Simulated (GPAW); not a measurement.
Runs of GPAW 26.7.0 on As. The structure is trigonal, space group R-3m (No. 166). Conventional cell: a = 3.762 Å, b = 3.762 Å, c = 10.542 Å, α = 90.00°, β = 90.00°, γ = 120.00°. As (site symmetry 3m) has 3 As at 2.51 Å as nearest neighbours. 

```tsv
task	level	potentials or basis	spin	cell	k mesh	smearing	band path	band points	spin axis theta (degrees)	spin axis phi (degrees)	soc after scf	gap on the mesh (eV)	pressure (GPa)	relaxed volume (Å³/atom)	largest force (eV/Å)
band structure	PBE	GPAW PAW data sets (gpaw-data 1.2.1), pw	SOC, no magnetisation	as given	6 × 6 × 6	fermi-dirac 0.05 eV	GLB1,BZGX,QFP1Z,LP	100	90	0	second variation	-	3.8	-	0.38
relaxation of cell and atoms	LDA	the program's PAW data sets (release 1.2.1) made for this functional, pw	off	relaxed	6 × 6 × 6	fermi-dirac 0.05 eV	-	-	-	-	-	none	0.0	20.56	-
relaxation of cell and atoms	revTPSS	GPAW PAW data sets (gpaw-data 1.2.1), pw	off	relaxed to 2 GPa	6 × 6 × 6	fermi-dirac 0.05 eV	-	-	-	-	-	none	2.1	-	0.02
relaxation of cell and atoms	AM05	PAW data sets generated in the run's folder for this functional, pw	off	relaxed	6 × 6 × 6	fermi-dirac 0.05 eV	-	-	-	-	-	none	0.1	21.06	0.02
single point	RPBE	the program's PAW data sets (release 1.2.1) made for this functional, pw	off	as given	9 × 9 × 9	gaussian 0.05 eV	-	-	-	-	-	none	(b)	-	(c)
single point	PBEsol	PAW data sets generated in the run's folder for this functional, pw	off	as given	9 × 9 × 9	gaussian 0.02 eV	-	-	-	-	-	none	0.5	-	(a)
band structure	BP86	PAW data sets generated in the run's folder for this functional, pw	SOC, no magnetisation	as given	6 × 6 × 6	fermi-dirac 0.05 eV	GLB1,BZGX,QFP1Z,LP	60	54.7	45	second variation	-	4.7	-	0.36
```

Alike in all rows: cutoff (eV) 600.

Problem. Estimate the missing entries.

Solution. (a) 0.43; (b) 5.7; (c) 0.52.

Caveats: the real-space grid changes only in steps as the cell moves (some runs); spin-orbit coupling was added after a scalar SCF, so levels and gaps hold it while energy, forces, pressure and moments don't (some runs); this program's spin-orbit splittings come out too wide for heavy elements (some runs); the PAW data sets were made with another functional, which shifts forces and pressure a little (some runs).

A k mesh can miss the band edges, and rows without SOC leave out spin-orbit coupling on As.

A gap of «none» marks a metal or a gap under the smearing width.

Wall-clock times with 2 atoms in the input: RPBE single point, 22 s; PBEsol single point, 22 s; BP86 band structure, 29 s; PBE band structure, 37 s; LDA cell relaxation, 79 s; AM05 cell relaxation, 2 min; revTPSS cell relaxation, 22 min. They ran on one thread of Arm Neoverse V1 or Arm Neoverse V2. Each time covers all that its run computed. The hosts were shared with other jobs, which can slow a run.
